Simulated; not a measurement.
Point defect: C on a Ge site in GeSe2

Theory: DFT PBE, scalar-relativistic, plane waves, PAW. (420 eV cutoff, 2×2×2 k-mesh, Gaussian smearing of 0.01 eV, collinear spin in charge +1, -1 alone)

Host crystal, relaxed:

```
Ge Se
1.0
    -3.03372    3.03372    4.82568
     3.03372   -3.03372    4.82568
     3.03372    3.03372   -4.82568
Ge Se
2 4
Direct
  0.50000 0.50000 0.00000
  0.25000 0.75000 0.50000
  0.37503 0.85872 0.98372
  0.14128 0.12500 0.51631
  0.87500 0.39130 0.01628
  0.60870 0.62497 0.48369
```

Supercell of 48 atoms, rows in host cell vectors: 0 2 2; -2 0 -2; 0 -2 0. Atoms relax at the host's cell, keeping the symmetry that the supercell leaves at the site. The cell is small, so energies carry finite-size errors of tenths of an eV. The host's Kohn–Sham gap is 1.62 eV. Atoms are taken from and returned to the elements' standard states. Charged cells are corrected for image charges with the computed static dielectric tensor (mean 10.4) and aligned with the host's potential at far atoms (alignment terms reach 0.19 eV). No band-filling term is added, and the Fermi level counts from the host's valence band top.

Starting moments were lost in some runs.

Defect: C on a Ge site at (0.500, 0.500, 0.000) of the host cell.

Task: What is the formation energy of the neutral defect?

Result: 3.26 eV.

Task: Does the neutral defect carry a moment, and how do its surroundings relax?

Result: The neutral run had no spin polarisation, so a moment wasn't tested. The nearest neighbours before are 4 Se at 2.40 Å; after relaxation the atoms near the site are 4 Se at 2.00 Å; the largest move is 0.40 Å.

Task: Charges +1, 0, -1 were computed. Which is stable where in the gap?

Result: Among the charges computed the stable one is 0 at the valence band top and stays so across the gap. In charge +1, -1 the extra carrier would gain by moving to a band edge of the host, so it isn't bound in the gap. In charge +1, -1 the cell has partly filled bands: a level of the defect may be part filled, the carrier may sit in the host's bands, or levels may cross between the k points, so transitions that involve it are doubtful. Levels between neighbouring charges: (+1/0) -0.21 eV, (0/-1) 1.77 eV.

Cost: 4 runs of about 2.3 core-hours in all, on Arm Neoverse V1 (shared hosts).